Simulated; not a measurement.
Rough cost of magnetic runs on MnPd (P4/mmm), 2 threads of Arm Neoverse V1, on a shared host.

```xyz
4
Lattice="2.8770 2.8770 0.0000 0.0000 0.0000 3.5850 2.8770 -2.8770 0.0000" Properties=species:S:1:pos:R:3 pbc="T T T"
Mn    0.0000    0.0000    0.0000
Mn    2.8770    0.0000    0.0000
Pd    1.4385    1.4385    1.7925
Pd    1.4385   -1.4385    1.7925
```

```json
{"run": "PAW: no spin polarisation", "functional, mesh": "PBEsol, 7×7×7", "k points solved": "40", "bands": "40", "iterations": "7", "wall time (s)": "2.5", "peak memory (GiB)": "0.38"}
{"run": "PAW: start Mn1↑ Mn2↓", "functional, mesh": "PBEsol, 7×7×7", "k points solved": "40", "bands": "45", "iterations": "12", "wall time (s)": "7.1", "peak memory (GiB)": "0.44"}
{"run": "LAPW: start Mn1↑ Mn2↓", "functional, mesh": "PBEsol, 7×7×7", "k points solved": "40", "bands": "57", "iterations": "16", "wall time (s)": "34", "peak memory (GiB)": "0.82"}
{"run": "PAW: parallel moments", "functional, mesh": "PBEsol, 7×7×7", "k points solved": "40", "bands": "45", "iterations": "13", "wall time (s)": "11", "peak memory (GiB)": "0.44"}
{"run": "LAPW: parallel moments", "functional, mesh": "PBEsol, 7×7×7", "k points solved": "40", "bands": "57", "iterations": "15", "wall time (s)": "60", "peak memory (GiB)": "0.86"}
```
